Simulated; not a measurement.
**4,4'-bipyridine, between Au (111) faces with adatoms: one junction on several settings**

Aim: how far do functional, k-mesh, electrode thickness and cutoff move the conductance, and what does each cost?

The experiment to be reproduced. Break junctions of 4,4'-bipyridine on gold show two conductance states, at 1.6 × 10⁻⁴ and 6 × 10⁻⁴ G0 (Quek et al., Nat. Nanotechnol. (2009), arXiv:0901.1139).

Calculated with an electronic-structure code; DFT PBE, plane waves, PAW; relaxation of a junction, electrodes held but for their tips, in the first sound run; inputs show where later runs differ.

**1. The structure**

The cell holds 67 atoms: 47 Au, 2 N, 10 C and 8 H. Cell: a = 8.825 Å, b = 8.825 Å, c = 25.612 Å, α = 90.0°, β = 90.0°, γ = 60.0°. Electrodes: Au (111) 3x3 face with an adatom; the apex atoms were set 11.538 Å apart; the free molecule is c1cc(-c2ccncc2)ccn1. Regions: lower lead, 28 atoms (28 Au); bridge, 20 atoms (2 N, 10 C and 8 H); upper lead, 19 atoms (19 Au). The structure is stacked along c, and the current runs across the ab planes.

**2. Relaxation of the scattering region, 67 atoms**

The bridge and the electrodes' tips relax, while 45 atoms stay at the lead's spacing, so that the ends still repeat as a lead.

input.yaml reads:

```yaml
crystal:
  lattice:
    - [8.8246926292, 0.0, 0.0]
    - [4.4123463146, 7.6424079975, 0.0]
    - [0.0, 0.0, 25.612271734]
  atoms:
    - { symbol: Au, position: [0.833333333, 0.833333333, 0.0] }
    - { symbol: Au, position: [0.833333333, 0.166666667, 0.0] }
    - { symbol: Au, position: [0.833333333, 0.5, 0.0] }
    - { symbol: Au, position: [0.166666667, 0.833333333, 0.0] }
    - { symbol: Au, position: [0.166666667, 0.166666667, 0.0] }
    - { symbol: Au, position: [0.166666667, 0.5, 0.0] }
    - { symbol: Au, position: [0.5, 0.833333333, 0.0] }
    - { symbol: Au, position: [0.5, 0.166666667, 0.0] }
    - { symbol: Au, position: [0.5, 0.5, 0.0] }
    - { symbol: Au, position: [0.944444444, 0.944444444, 0.093774467] }
    - { symbol: Au, position: [0.944444444, 0.277777778, 0.093774467] }
    - { symbol: Au, position: [0.944444444, 0.611111111, 0.093774467] }
    - { symbol: Au, position: [0.277777778, 0.944444444, 0.093774467] }
    - { symbol: Au, position: [0.277777778, 0.277777778, 0.093774467] }
    - { symbol: Au, position: [0.277777778, 0.611111111, 0.093774467] }
    - { symbol: Au, position: [0.611111111, 0.944444444, 0.093774467] }
    - { symbol: Au, position: [0.611111111, 0.277777778, 0.093774467] }
    - { symbol: Au, position: [0.611111111, 0.611111111, 0.093774467] }
    - { symbol: Au, position: [0.055555556, 0.055555556, 0.187548933] }
    - { symbol: Au, position: [0.055555556, 0.388888889, 0.187548933] }
    - { symbol: Au, position: [0.055555556, 0.722222222, 0.187548933] }
    - { symbol: Au, position: [0.388888889, 0.055555556, 0.187548933] }
    - { symbol: Au, position: [0.388888889, 0.388888889, 0.187548933] }
    - { symbol: Au, position: [0.388888889, 0.722222222, 0.187548933] }
    - { symbol: Au, position: [0.722222222, 0.055555556, 0.187548933] }
    - { symbol: Au, position: [0.722222222, 0.388888889, 0.187548933] }
    - { symbol: Au, position: [0.722222222, 0.722222222, 0.187548933] }
    - { symbol: Au, position: [0.5, 0.5, 0.274759187] }
    - { symbol: "N", position: [0.500000661, 0.499997952, 0.361237264] }
    - { symbol: C, position: [0.350070824, 0.56862764, 0.388915138] }
    - { symbol: C, position: [0.343456455, 0.571436543, 0.443009876] }
    - { symbol: C, position: [0.500001497, 0.499995894, 0.471293044] }
    - { symbol: C, position: [0.656546092, 0.428555989, 0.443009668] }
    - { symbol: C, position: [0.649930785, 0.431367015, 0.388914939] }
    - { symbol: C, position: [0.500001848, 0.499995996, 0.528706958] }
    - { symbol: C, position: [0.585106346, 0.571436611, 0.556990087] }
    - { symbol: C, position: [0.581300989, 0.568627721, 0.611084824] }
    - { symbol: "N", position: [0.500001045, 0.499997989, 0.638762736] }
    - { symbol: C, position: [0.418701791, 0.431366989, 0.611085104] }
    - { symbol: C, position: [0.414897217, 0.428556084, 0.556990375] }
    - { symbol: H, position: [0.231054721, 0.62353869, 0.36577913] }
    - { symbol: H, position: [0.21757933, 0.630255364, 0.462574061] }
    - { symbol: H, position: [0.782423514, 0.36973672, 0.462573634] }
    - { symbol: H, position: [0.768946576, 0.376457217, 0.365778738] }
    - { symbol: H, position: [0.652164829, 0.630255221, 0.537425931] }
    - { symbol: H, position: [0.645406145, 0.623538714, 0.634220809] }
    - { symbol: H, position: [0.354596138, 0.376457025, 0.634221377] }
    - { symbol: H, position: [0.347839007, 0.369736769, 0.537426454] }
    - { symbol: Au, position: [0.5, 0.5, 0.725240813] }
    - { symbol: Au, position: [0.277777778, 0.277777778, 0.812451067] }
    - { symbol: Au, position: [0.277777778, 0.611111111, 0.812451067] }
    - { symbol: Au, position: [0.277777778, 0.944444444, 0.812451067] }
    - { symbol: Au, position: [0.611111111, 0.277777778, 0.812451067] }
    - { symbol: Au, position: [0.611111111, 0.611111111, 0.812451067] }
    - { symbol: Au, position: [0.611111111, 0.944444444, 0.812451067] }
    - { symbol: Au, position: [0.944444444, 0.277777778, 0.812451067] }
    - { symbol: Au, position: [0.944444444, 0.611111111, 0.812451067] }
    - { symbol: Au, position: [0.944444444, 0.944444444, 0.812451067] }
    - { symbol: Au, position: [0.388888889, 0.388888889, 0.906225533] }
    - { symbol: Au, position: [0.388888889, 0.722222222, 0.906225533] }
    - { symbol: Au, position: [0.388888889, 0.055555556, 0.906225533] }
    - { symbol: Au, position: [0.722222222, 0.388888889, 0.906225533] }
    - { symbol: Au, position: [0.722222222, 0.722222222, 0.906225533] }
    - { symbol: Au, position: [0.722222222, 0.055555556, 0.906225533] }
    - { symbol: Au, position: [0.055555556, 0.388888889, 0.906225533] }
    - { symbol: Au, position: [0.055555556, 0.722222222, 0.906225533] }
    - { symbol: Au, position: [0.055555556, 0.055555556, 0.906225533] }
kpoints:
  mp_grid: { grid: [2, 2, 1] }
scf:
  occupations: { method: fermi_dirac, width: 0.1 }
hamiltonian:
  xc: pbe
relax:
  constraints:
    - { sites: [0, 1, 2, 3, 4, 5, 6, 7, 8, 9, 10, 11, 12, 13, 14, 15, 16, 17, 18, 19, 20, 21, 22, 23, 24, 25, 26, 49, 50, 51, 52, 53, 54, 55, 56, 57, 58, 59, 60, 61, 62, 63, 64, 65, 66] }
  f_tol: 0.05
  max_steps: 35
```

Launch:

```sh
dft run input.yaml --threads 16 --pin off --max-ram 61440MiB --backend cuda --events-out ev --progress --plain --runs-dir out --max-vram 78GiB
```

Numbers of over 12 decimals in the logs are rounded to 6 here.

The log of the run:

```text
Warning: the atoms were moved onto the symmetric positions of the space group found under crystal.symmetry.tolerance 1.0e-5 (fractional; no operation is sought that the atoms, as they stand in a round, miss by more than twice it, and no atom is moved by as much as it), and the run uses the moved positions. Before a round's move an operation carried an atom to 4.90e-5 Å from where it should land, the largest such dist [...]
[...]
SCF 1 converged in 10 iterations: F = -621414.373150 eV  dr2 = 9.05e-7
[...]
SCF 2 converged in 5 iterations: F = -621414.422437 eV  dr2 = 4.35e-6
[...]
SCF 3 converged in 6 iterations: F = -621414.449492 eV  dr2 = 9.15e-7
[...]
SCF 4 converged in 6 iterations: F = -621414.467253 eV  dr2 = 3.26e-6
[...]
SCF 5 converged in 6 iterations: F = -621414.482775 eV  dr2 = 1.15e-6
[...]
SCF 6 converged in 5 iterations: F = -621414.490958 eV  dr2 = 2.44e-6
[...]
SCF 7 converged in 4 iterations: F = -621414.490960 eV  dr2 = 5.06e-8
[...]
SCF converged after 4 iterations
[...]
- { symbol: Au, position: [0.5, 0.5, 4.556885468585732e-18] }
    - { symbol: Au, position: [0.9444444445, 0.944444, 0.093774] }
    - { symbol: Au, position: [0.944444, 0.277778, 0.093774] }
    - { symbol: Au, position: [0.9444444445, 0.611111, 0.093774] }
    - { symbol: Au, position: [0.277778, 0.944444, 0.093774] }
    - { symbol: Au, position: [0.277777778, 0.277778, 0.093774] }
    - { symbol: Au, position: [0.277777778, 0.611111, 0.093774] }
    - { symbol: Au, position: [0.611111, 0.944444, 0.093774] }
    - { symbol: Au, position: [0.611111111, 0.277778, 0.093774] }
    - { symbol: Au, position: [0.611111111, 0.611111, 0.093774] }
    - { symbol: Au, position: [0.055556, 0.055556, 0.187549] }
    - { symbol: Au, position: [0.055556, 0.388888889, 0.187549] }
    - { symbol: Au, position: [0.055556, 0.722222, 0.187549] }
    - { symbol: Au, position: [0.388889, 0.055556, 0.187549] }
    - { symbol: Au, position: [0.388889, 0.388888889, 0.187549] }
    - { symbol: Au, position: [0.388889, 0.722222, 0.187549] }
    - { symbol: Au, position: [0.722222, 0.055556, 0.187549] }
    - { symbol: Au, position: [0.722222, 0.388888889, 0.187549] }
    - { symbol: Au, position: [0.722222, 0.722222, 0.187549] }
    - { symbol: Au, position: [0.497189, 0.502715, 0.273798] }
    - { symbol: N, position: [0.498789, 0.500821, 0.360144] }
    - { symbol: C, position: [0.353169, 0.539267, 0.387779] }
    - { symbol: C, position: [0.348660, 0.539453, 0.441943] }
    - { symbol: C, position: [0.499387, 0.500190, 0.471283] }
    - { symbol: C, position: [0.649792, 0.461306, 0.441824] }
    - { symbol: C, position: [0.644700, 0.462085, 0.387656] }
    - { symbol: C, position: [0.499578, 0.499810, 0.528717] }
    - { symbol: C, position: [0.611099, 0.538694, 0.558176] }
    - { symbol: C, position: [0.606785, 0.537915, 0.612344] }
    - { symbol: N, position: [0.499609, 0.499179, 0.639856] }
    - { symbol: C, position: [0.392436, 0.460733, 0.612221] }
    - { symbol: C, position: [0.388113, 0.460547, 0.558057] }
    - { symbol: H, position: [0.236726, 0.571670, 0.364864] }
    - { symbol: H, position: [0.225404, 0.575111, 0.461289] }
    - { symbol: H, position: [0.773260, 0.425413, 0.461071] }
    - { symbol: H, position: [0.760888, 0.429927, 0.364639] }
    - { symbol: H, position: [0.698673, 0.574587, 0.538929] }
    - { symbol: H, position: [0.690815, 0.570073, 0.635361] }
    - { symbol: H, position: [0.308396, 0.428330, 0.635136] }
    - { symbol: H, position: [0.300515, 0.424889, 0.538711] }
    - { symbol: Au, position: [0.499904, 0.497285, 0.726202] }
    - { symbol: Au, position: [0.277777778, 0.277778, 0.812451] }
    - { symbol: Au, position: [0.277777778, 0.611111, 0.812451] }
    - { symbol: Au, position: [0.277778, 0.944444, 0.812451] }
    - { symbol: Au, position: [0.611111111, 0.277778, 0.812451] }
    - { symbol: Au, position: [0.611111111, 0.611111, 0.812451] }
    - { symbol: Au, position: [0.611111, 0.944444, 0.812451] }
    - { symbol: Au, position: [0.944444, 0.277778, 0.812451] }
    - { symbol: Au, position: [0.9444444445, 0.611111, 0.812451] }
    - { symbol: Au, position: [0.9444444445, 0.944444, 0.812451] }
    - { symbol: Au, position: [0.388889, 0.388888889, 0.906226] }
    - { symbol: Au, position: [0.388889, 0.722222, 0.906226] }
    - { symbol: Au, position: [0.388889, 0.055556, 0.906226] }
    - { symbol: Au, position: [0.722222, 0.388888889, 0.906226] }
    - { symbol: Au, position: [0.722222, 0.722222, 0.906226] }
    - { symbol: Au, position: [0.722222, 0.055556, 0.906226] }
    - { symbol: Au, position: [0.055556, 0.388888889, 0.906226] }
    - { symbol: Au, position: [0.055556, 0.722222, 0.906226] }
    - { symbol: Au, position: [0.055556, 0.055556, 0.906226] }
```

Elapsed: 7.8 s, on 1 × NVIDIA GB200 with 16 threads of Arm Neoverse V2, shared host; peak memory 1.6 GiB.

This run has no spin polarisation although its electron count is odd.

Relaxation path:

| step | energy less that of the first step (eV) | largest force component (eV/Å) |
| --- | --- | --- |
| 1 | 0.0000 | 0.3309 |
| 2 | -0.0493 | 0.2286 |
| 3 | -0.0763 | 0.1219 |
| 4 | -0.0941 | 0.1654 |
| 5 | -0.1096 | 0.1080 |
| 6 | -0.1178 | 0.0465 |
| 7 | -0.1178 | 0.0461 |

The atoms that moved most (Å):

| atom | dx | dy | dz | length |
| --- | --- | --- | --- | --- |
| H43 | 0.165 | 0.425 | -0.038 | 0.458 |
| H45 | 0.165 | -0.425 | 0.038 | 0.458 |
| H48 | -0.174 | 0.421 | 0.033 | 0.457 |
| H42 | -0.174 | -0.421 | -0.033 | 0.457 |
| H44 | 0.165 | 0.409 | -0.029 | 0.442 |
| H46 | 0.165 | -0.409 | 0.029 | 0.442 |
| H47 | -0.179 | 0.396 | 0.023 | 0.436 |
| H41 | -0.179 | -0.396 | -0.023 | 0.435 |

This step gave:

```yaml
energy_at_zero_smearing: -621413.9653 eV
```

The largest force component on a free atom ends at 0.046 eV/Å, under the limit of 0.05. The apex atoms end 11.59 Å apart, and their nearest bridge atoms lie at 2.21 Å (Au–N) and 2.21 Å (Au–N).

(Part 1 of 5 ends here.)

[Logs are printed without paths, hosts, clocks, repeated set-up lines and the standing remarks that a program may print on its own settings, such as how far it seeks lower states.]

[Hosts, paths, dates, database ids (printed as entryN), source tags and the programs' standing remarks are cut or masked in the printed files.]
